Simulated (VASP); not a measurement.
# NiH2O2 (P-3m1) in VASP: equation of state

How stiff is NiH2O2 in PBEsol, and what volume does it want? The cell is scaled to several volumes.

Program: VASP 6.6.1. These are calculated values, not measurements. Logs are shortened: lines on timing, memory, paths and dates and some standing lists are left out, and cuts for length are marked.

## 1. The structure

The structure is trigonal, space group P-3m1 (No. 164). The conventional cell has a = 3.127 Å, b = 3.127 Å, c = 4.606 Å, α = 90.00°, β = 90.00°, γ = 120.00°. Ni (site symmetry -3m) has 6 O at 2.06 Å as nearest neighbours. Around O (site symmetry 3m) lie 1 H at 1.10 Å. H (site symmetry 3m) has 1 O at 1.10 Å as nearest neighbours.

## 2. Equation of state, PBEsol, collinear spin, ferromagnetic start, 7.33 Å³/atom (volume scaled by 0.94)

INCAR

```
  ALGO = Normal
  EDIFF = 1E-7
  ENCUT = 520
  GGA = PS
  ISIF = 2
  ISMEAR = -1
  ISPIN = 2
  KPAR = 2
  LASPH = True
  LCHARG = False
  LMAXMIX = 4
  LORBIT = 11
  LREAL = False
  LWAVE = False
  MAGMOM = 1 0 0 0 0
  NBANDS = 24
  NELM = 150
  PREC = Accurate
  SIGMA = 0.05
```

KPOINTS

```
k-points
0
Gamma
  10 10 6
```

POSCAR

```
NiH2O2
1.0
    3.0629698447      0.0000000000      0.0000000000
   -1.5314849224      2.6526096966      0.0000000000
    0.0000000000      0.0000000000      4.5119736167
Ni O H
1 2 2
Direct
    0.0000000000      0.0000000000      0.0000000000
    0.6666666667      0.3333333333      0.7847000000
    0.3333333333      0.6666666667      0.2153000000
    0.6666666667      0.3333333333      0.5463000000
    0.3333333333      0.6666666667      0.4537000000
```

Potentials or basis: VASP PAW PBE potentials, release 64 (Ni, O, H).

Run with:

```sh
$ cat potpaw_PBE.64/Ni/POTCAR potpaw_PBE.64/O/POTCAR potpaw_PBE.64/H/POTCAR > POTCAR
$ mpirun -np 2 vasp_std > vasp.out
```

OUTCAR:

```text
EDIFF = 1E-7
   ENCUT = 520
   GGA = PS
   ISIF = 2
   ISMEAR = -1
   ISPIN = 2
   LASPH = True
   LORBIT = 11
   LREAL = False
   NELM = 150
   PREC = Accurate

 Found     72 irreducible k-points:

 Following reciprocal coordinates:
            Coordinates               Weight
  0.000000  0.000000  0.000000      1.000000
  0.100000 -0.000000  0.000000      6.000000
  0.200000 -0.000000  0.000000      6.000000
  0.300000  0.000000  0.000000      6.000000
  0.400000 -0.000000  0.000000      6.000000
  0.500000  0.000000  0.000000      3.000000
   k-points           NKPTS =     72   k-points in BZ     NKDIM =     72   number of bands    NBANDS=     24
   number of dos      NEDOS =    301   number of ions     NIONS =      5
   total plane-waves  NPLWV =  20736
   dimension x,y,z NGX =    24 NGY =   24 NGZ =   36
   dimension x,y,z NGXF=    48 NGYF=   48 NGZF=   72
   ions per type =               1   2   2
   NGX,Y,Z   is equivalent  to a cutoff of  13.03, 13.03, 13.26 a.u.
   NGXF,Y,Z  is equivalent  to a cutoff of  26.05, 26.05, 26.53 a.u.
 SYSTEM =  unknown system
   PREC   = accura    normal or accurate (medium, high low for compatibility)
   ISTART =      0    job   : 0-new  1-cont  2-samecut
   ICHARG =      2    charge: 1-file 2-atom 10-const
   ISPIN  =      2    spin polarized calculation?
   LNONCOLLINEAR =      F non collinear calculations
   LSORBIT =      F    spin-orbit coupling
   LASPH  =      T    aspherical Exc in radial PAW
   ENCUT  =  520.0 eV  38.22 Ry    6.18 a.u.   5.70  5.70  8.39*2*pi/ulx,y,z
   NELM   =    150;   NELMIN=  2; NELMDL= -5     # of ELM steps
   EDIFF  = 0.1E-06   stopping-criterion for ELM
   LREAL  =      F    real-space projection
   EDIFFG = 0.1E-05   stopping-criterion for IOM
   NSW    =      0    number of steps for IOM
   IBRION =     -1    ionic relax: 0-MD 1-quasi-New 2-CG
   NFREE  =      0    steps in history (QN), initial steepest desc. (CG)
   ISIF   =      2    stress and relaxation
   ISYM   =      2    0-nonsym 1-usesym 2-fastsym
   POTIM  = 0.5000    time-step for ionic-motion
   TEBEG  =    0.0;   TEEND  =   0.0 temperature during run
   PSTRESS=    0.0 pullay stress
   NELECT =      24.0000    total number of electrons
   NUPDOWN=      -1.0000    fix difference up-down
   EMIN   =  10.00;   EMAX   =-10.00  energy-range for DOS
   EFERMI =   0.00;   METHOD = LEGACY
   ISMEAR =    -1;   SIGMA  =   0.05  broadening in eV -4-tet -1-fermi 0-gaus
   EFERMI_NEDOS =   21; number of points for ismear=-14 and -15
   IALGO  =     38    algorithm
   IMIX   =      4    mixing-type and parameters
     AMIX     =   0.40;   BMIX     =  1.00
     AMIX_MAG =   1.60;   BMIX_MAG =  1.00
  volume/ion in A,a.u.               =       7.33        49.48
  Fermi-wavevector in a.u.,A,eV,Ry     =   1.421514  2.686271 27.493307  2.020701
  Thomas-Fermi vector in A             =   2.542315
   LORBIT       =     11    0 simple, 1 ext, 2 COOP (PROOUT), +10 PAW based schemes
   GGA     = PS    functional components
   LHFCALC =     F    Hartree Fock is set to
   AEXX    =    0.0000 exact exchange contribution
   IVDW    =     0    specifies the selected vdW correction
   LEPSILON=     F    determine dielectric tensor
   LRPA    =     F    only Hartree local field effects (RPA)
 spin polarized calculation
  energy-cutoff  :      520.00
  volume of cell :       36.66
 maximum number of plane-waves:      1002
 NGX is ok and might be reduce to    24
   NGX = 11   NGY = 11   NGZ = 17

 number of electron      23.9999985 magnetization       1.9999605

 Free energy of the ion-electron system (eV)
  ---------------------------------------------------
  ext. energy  EPLUGINS =         0.00000000
  ---------------------------------------------------
  free energy    TOTEN  =       -27.03413943 eV

  energy without entropy =      -27.03412118  energy(sigma->0) =      -27.03413030

 E-fermi :   4.9406     XC(G=0): -11.2674

 val. band max:        4.6040742274   @ k =   0.0000   0.0000   0.5000
 cond. band min:       5.2707413029   @ k =   0.0000   0.3000   0.3333
 fundamental gap:      0.6666670755
 Fermi energy:         4.9406302388

 spin component 1

 k-point     1 :       0.0000    0.0000    0.0000
  band No.  band energies     occupation
      1     -16.5550      1.00000
      2     -14.7884      1.00000
      3      -5.6041      1.00000
      4      -1.2324      1.00000
      5      -1.2324      1.00000
      6      -0.7176      1.00000
[... 16 lines left out ...]
     23      24.9881      0.00000
     24      24.9881      0.00000

 k-point     2 :       0.1000   -0.0000    0.0000
  band No.  band energies     occupation
      1     -16.4746      1.00000
      2     -14.7933      1.00000
      3      -5.4780      1.00000
      4      -1.4658      1.00000
      5      -1.1876      1.00000
      6      -0.5867      1.00000
[... 16 lines left out ...]
     23      23.3274      0.00000
[... 31 lines left out ...]
      4      -2.6352      1.00000
      5      -2.1600      1.00000
      6      -0.7344      1.00000
[... 16 lines left out ...]
     23      24.6118      0.00000
     24      27.9505      0.00000

 k-point     6 :       0.5000    0.0000    0.0000
  band No.  band energies     occupation
      1     -15.4247      1.00000
      2     -15.0612      1.00000
      3      -3.5511      1.00000
      4      -2.9728      1.00000
      5      -2.4311      1.00000
      6      -0.7211      1.00000
[... 16 lines left out ...]
     23      24.6467      0.00000
     24      28.0166      0.00000

 [... further k-points ...]

 spin component 2

 k-point     1 :       0.0000    0.0000    0.0000
  band No.  band energies     occupation
      1     -16.2770      1.00000
      2     -14.4739      1.00000
      3      -5.4124      1.00000
      4      -0.4851      1.00000
      5      -0.2616      1.00000
      6      -0.2616      1.00000
[... 16 lines left out ...]
     23      25.1661      0.00000
     24      25.1661      0.00000

 k-point     2 :       0.1000   -0.0000    0.0000
  band No.  band energies     occupation
      1     -16.1953      1.00000
      2     -14.4773      1.00000
      3      -5.2859      1.00000
      4      -0.8206      1.00000
      5      -0.2238      1.00000
      6      -0.1065      1.00000
[... 16 lines left out ...]
     23      23.4774      0.00000
     24      24.6904      0.00000

 k-point     3 :       0.2000   -0.0000    0.0000
  band No.  band energies     occupation
      1     -15.9671      1.00000
      2     -14.4942      1.00000
      3      -4.9247      1.00000
      4      -1.2970      1.00000
      5      -0.2327      1.00000
      6      -0.1179      1.00000
[... 16 lines left out ...]
     23      23.8751      0.00000
     24      25.1931      0.00000

 k-point     4 :       0.3000    0.0000    0.0000
  band No.  band energies     occupation
      1     -15.6436      1.00000
      2     -14.5441      1.00000
      3      -4.3843      1.00000
      4      -1.7800      1.00000
      5      -1.0380      1.00000
      6      -0.1121      1.00000
[... 16 lines left out ...]
     23      24.5122      0.00000
     24      26.4015      0.00000

 k-point     5 :       0.4000   -0.0000    0.0000
  band No.  band energies     occupation
      1     -15.3093      1.00000
      2     -14.6453      1.00000
      3      -3.7661      1.00000
      4      -2.2861      1.00000
      5      -1.7652      1.00000
      6      -0.3361      1.00000
[... 16 lines left out ...]
     23      24.7337      0.00000
     24      28.1222      0.00000

 k-point     6 :       0.5000    0.0000    0.0000
  band No.  band energies     occupation
      1     -15.1256      1.00000
      2     -14.7369      1.00000
      3      -3.3596      1.00000
      4      -2.6391      1.00000
      5      -2.0319      1.00000
      6      -0.4145      1.00000
[... 16 lines left out ...]
     23      24.7645      0.00000
     24      28.2188      0.00000

 [... further k-points ...]

------------------------ aborting loop because EDIFF is reached ----------------------------------------

  FORCE on cell =-STRESS in cart. coord.  units (eV):
  Direction    XX          YY          ZZ          XY          YZ          ZX
  --------------------------------------------------------------------------------------
  -------------------------------------------------------------------------------------
  Total        1.3626523      1.3626523     -5.7735695     -0.0000000     -0.0000000     -0.0000000
  in kB       59.5542831     59.5542831   -252.3320166     -0.0000000     -0.0000000     -0.0000000
  external PRESSURE =     -44.4078168 kB  Pullay stress =       0.0000000 kB

 VOLUME and BASIS-vectors are now :
 -----------------------------------------------------------------------------
  energy-cutoff  :      520.00
  volume of cell :       36.66
      direct lattice vectors                 reciprocal lattice vectors
     3.062969845  0.000000000  0.000000000     0.326480524  0.188493618  0.000000000
    -1.531484922  2.652609697  0.000000000     0.000000000  0.376987237  0.000000000
     0.000000000  0.000000000  4.511973617     0.000000000  0.000000000  0.221632502

 POSITION                                       TOTAL-FORCE (eV/Angst)
 -----------------------------------------------------------------------------------
      0.00000      0.00000      0.00000         0.000000      0.000000      0.000000
      1.53148      0.88420      3.54055        -0.000000      0.000000     -3.373518
     -0.00000      1.76841      0.97143         0.000000      0.000000      3.373518
      1.53148      0.88420      2.46489         0.000000     -0.000000      2.843360
     -0.00000      1.76841      2.04708        -0.000000      0.000000     -2.843360
 -----------------------------------------------------------------------------------
    total drift:                               -0.000000      0.000000      0.000000

  FREE ENERGIE OF THE ION-ELECTRON SYSTEM (eV)
  ---------------------------------------------------
  free  energy   TOTEN  =       -27.0341394260 eV

  energy  without entropy=      -27.0341211776  energy(sigma->0) =      -27.03413030

 total charge

# of ion       s       p       d       tot
------------------------------------------
    1        0.365   0.484   8.247   9.096
    2        1.551   3.477   0.000   5.028
    3        1.551   3.477   0.000   5.028
    4        0.515   0.073   0.000   0.589
    5        0.515   0.073   0.000   0.589
--------------------------------------------------
tot          4.499   7.584   8.247  20.330

 magnetization (x)

# of ion       s       p       d       tot
------------------------------------------
    1       -0.002   0.002   1.560   1.560
    2        0.022   0.154   0.000   0.175
    3        0.022   0.154   0.000   0.175
    4        0.001   0.002   0.000   0.004
    5        0.001   0.002   0.000   0.004
--------------------------------------------------
tot          0.043   0.314   1.560   1.918
```

Wall time 45 s (2 MPI ranks of AMD EPYC 9R45 (Zen 5), shared host); peak memory 0.2 GiB.

Results:

| Item | Value |
| --- | --- |
| Free energy | -27.0341 eV |
| Pressure | -4.4 GPa |
| Largest force | 3.374 eV/Å |
| Band gap on the k mesh | 0.67 eV, indirect (least direct gap 1.10 eV) |
| Net moment | 2.00 μB per cell |
| Site moments | Ni +1.56; O +0.17; H +0.00 μB |
| Valence electrons inside the program's atomic spheres | Ni 9.10; O 5.03; H 0.59 |

Caveat: the PAW data sets were made with another functional, which shifts forces and pressure a little; a cell with one magnetic atom can't hold antiferromagnetic order, which such compounds often take.

## 3. Equation of state, PBEsol, collinear spin, ferromagnetic start, 7.49 Å³/atom (volume scaled by 0.96)

INCAR is that of step 2.

KPOINTS is that of step 2.

POSCAR, as its differences from that of step 2:

```diff
@@ -2,5 +2,5 @@
 1.0
-    3.0629698447      0.0000000000      0.0000000000
-   -1.5314849224      2.6526096966      0.0000000000
-    0.0000000000      0.0000000000      4.5119736167
+    3.0845407656      0.0000000000      0.0000000000
+   -1.5422703828      2.6712906621      0.0000000000
+    0.0000000000      0.0000000000      4.5437491257
 Ni O H
```

Potentials or basis: VASP PAW PBE potentials, release 64 (Ni, O, H).

Run with:

```sh
$ cat potpaw_PBE.64/Ni/POTCAR potpaw_PBE.64/O/POTCAR potpaw_PBE.64/H/POTCAR > POTCAR
$ mpirun -np 2 vasp_std > vasp.out
```

Wall time 46 s (2 MPI ranks of AMD EPYC 9R45 (Zen 5), shared host); peak memory 0.2 GiB.

It converged, with:

* Free energy: -27.0063 eV
* Pressure: -7.6 GPa
* Largest force: 3.353 eV/Å
* Band gap on the k mesh: 0.68 eV, indirect (least direct gap 1.10 eV)
* Net moment: 2.00 μB per cell
* Site moments: Ni +1.56; O +0.17; H +0.00 μB
* Valence electrons inside the program's atomic spheres: Ni 9.05; O 5.02; H 0.58

Caveat: the PAW data sets were made with another functional, which shifts forces and pressure a little; a cell with one magnetic atom can't hold antiferromagnetic order, which such compounds often take.

## 4. Equation of state, PBEsol, collinear spin, ferromagnetic start, 7.64 Å³/atom (volume scaled by 0.98)

INCAR is that of step 3.

KPOINTS is that of step 3.

POSCAR, as its differences from that of step 3:

```diff
@@ -2,5 +2,5 @@
 1.0
-    3.0845407656      0.0000000000      0.0000000000
-   -1.5422703828      2.6712906621      0.0000000000
-    0.0000000000      0.0000000000      4.5437491257
+    3.1058141328      0.0000000000      0.0000000000
+   -1.5529070664      2.6897139385      0.0000000000
+    0.0000000000      0.0000000000      4.5750863169
 Ni O H
```

Run with:

```sh
$ cat potpaw_PBE.64/Ni/POTCAR potpaw_PBE.64/O/POTCAR potpaw_PBE.64/H/POTCAR > POTCAR
$ mpirun -np 2 vasp_std > vasp.out
```

It took 44 s on 2 MPI ranks of AMD EPYC 9R45 (Zen 5), shared host; peak memory 0.2 GiB.

It converged, with:

* Free energy: -26.9636 eV
* Pressure: -10.5 GPa
* Largest force: 3.337 eV/Å
* Band gap on the k mesh: 0.70 eV, indirect (least direct gap 1.11 eV)
* Net moment: 2.00 μB per cell
* Site moments: Ni +1.57; O +0.17; H +0.00 μB
* Valence electrons inside the program's atomic spheres: Ni 9.01; O 5.00; H 0.57

Caveat: the PAW data sets were made with another functional, which shifts forces and pressure a little; a cell with one magnetic atom can't hold antiferromagnetic order, which such compounds often take.

## 5. Equation of state, PBEsol, collinear spin, ferromagnetic start, 7.96 Å³/atom (volume scaled by 1.02)

INCAR is that of step 4.

KPOINTS is that of step 4.

POSCAR, as its differences from that of step 4:

```diff
@@ -2,5 +2,5 @@
 1.0
-    3.1058141328      0.0000000000      0.0000000000
-   -1.5529070664      2.6897139385      0.0000000000
-    0.0000000000      0.0000000000      4.5750863169
+    3.1475078883      0.0000000000      0.0000000000
+   -1.5737539441      2.7258217899      0.0000000000
+    0.0000000000      0.0000000000      4.6365042002
 Ni O H
```

Run with:

```sh
$ cat potpaw_PBE.64/Ni/POTCAR potpaw_PBE.64/O/POTCAR potpaw_PBE.64/H/POTCAR > POTCAR
$ mpirun -np 2 vasp_std > vasp.out
```

Run time: 48 s. Hardware: 2 MPI ranks of AMD EPYC 9R45 (Zen 5), shared host; peak memory 0.2 GiB.

It converged, with:

| Quantity | Value |
| --- | --- |
| Free energy | -26.8406 eV |
| Pressure | -15.2 GPa |
| Largest force | 3.435 eV/Å |
| Band gap on the k mesh | 0.73 eV, indirect (least direct gap 1.12 eV) |
| Net moment | 2.00 μB per cell |
| Site moments | Ni +1.57; O +0.17; H +0.00 μB |
| Valence electrons inside the program's atomic spheres | Ni 8.94; O 4.98; H 0.55 |

Caveat: the PAW data sets were made with another functional, which shifts forces and pressure a little; a cell with one magnetic atom can't hold antiferromagnetic order, which such compounds often take.

## 6. Equation of state, PBEsol, collinear spin, ferromagnetic start, 8.11 Å³/atom (volume scaled by 1.04)

INCAR is that of step 5.

KPOINTS is that of step 5.

POSCAR, as its differences from that of step 5:

```diff
@@ -2,5 +2,5 @@
 1.0
-    3.1475078883      0.0000000000      0.0000000000
-   -1.5737539441      2.7258217899      0.0000000000
-    0.0000000000      0.0000000000      4.6365042002
+    3.1679468239      0.0000000000      0.0000000000
+   -1.5839734119      2.7435224274      0.0000000000
+    0.0000000000      0.0000000000      4.6666122140
 Ni O H
```

Potentials or basis: VASP PAW PBE potentials, release 64 (Ni, O, H).

Run with:

```sh
$ cat potpaw_PBE.64/Ni/POTCAR potpaw_PBE.64/O/POTCAR potpaw_PBE.64/H/POTCAR > POTCAR
$ mpirun -np 2 vasp_std > vasp.out
```

It took 47 s on 2 MPI ranks of AMD EPYC 9R45 (Zen 5), shared host; peak memory 0.21 GiB.

It converged, with:

```
Free energy                                           : -26.7629 eV
Pressure                                              : -17.2 GPa
Largest force                                         : 3.560 eV/Å
Band gap on the k mesh                                : 0.74 eV, indirect (least direct gap 1.12 eV)
Net moment                                            : 2.00 μB per cell
Site moments                                          : Ni +1.58; O +0.17; H +0.00 μB
Valence electrons inside the program's atomic spheres : Ni 8.90; O 4.97; H 0.55
```

Caveat: the PAW data sets were made with another functional, which shifts forces and pressure a little; a cell with one magnetic atom can't hold antiferromagnetic order, which such compounds often take.

## 7. Equation of state, PBEsol, collinear spin, ferromagnetic start, 8.27 Å³/atom (volume scaled by 1.06)

INCAR is that of step 6.

KPOINTS is that of step 6.

POSCAR, as its differences from that of step 6:

```diff
@@ -2,5 +2,5 @@
 1.0
-    3.1679468239      0.0000000000      0.0000000000
-   -1.5839734119      2.7435224274      0.0000000000
-    0.0000000000      0.0000000000      4.6666122140
+    3.1881253731      0.0000000000      0.0000000000
+   -1.5940626866      2.7609975636      0.0000000000
+    0.0000000000      0.0000000000      4.6963366601
 Ni O H
```

Run with:

```sh
$ cat potpaw_PBE.64/Ni/POTCAR potpaw_PBE.64/O/POTCAR potpaw_PBE.64/H/POTCAR > POTCAR
$ mpirun -np 2 vasp_std > vasp.out
```

Run time: 48 s. Hardware: 2 MPI ranks of AMD EPYC 9R45 (Zen 5), shared host; peak memory 0.21 GiB.

The run converged. Its results:

```
Free energy                                           : -26.6760 eV
Pressure                                              : -19.0 GPa
Largest force                                         : 3.676 eV/Å
Band gap on the k mesh                                : 0.75 eV, indirect (least direct gap 1.12 eV)
Net moment                                            : 2.00 μB per cell
Site moments                                          : Ni +1.58; O +0.17; H +0.00 μB
Valence electrons inside the program's atomic spheres : Ni 8.87; O 4.96; H 0.54
```

Caveat: the PAW data sets were made with another functional, which shifts forces and pressure a little; a cell with one magnetic atom can't hold antiferromagnetic order, which such compounds often take.

## 8. Equation of state, PBEsol, collinear spin, ferromagnetic start

Potentials or basis: VASP PAW PBE potentials, release 64 (Ni, O, H).

No new run: the results of the series are fitted here.

Results:

- Equilibrium volume: 7.16 Å³/atom (rough: see the caveat)
- Bulk modulus at fixed shape and positions: 178 GPa (rough)

Energy against volume, from the lowest point:
```
volume (Å³/atom)  energy (meV/atom)
           7.332               0.00
           7.488               5.57
           7.644              14.10
           7.800              25.23
           7.956              38.70
           8.112              54.24
           8.268              71.63
```

Caveat: the minimum lies near or beyond the end of the volumes run; the cell was scaled at fixed shape and fractional positions, which overstates the stiffness of a crystal with free parameters, most of all of layers and chains; the PAW data sets were made with another functional, which shifts forces and pressure a little.
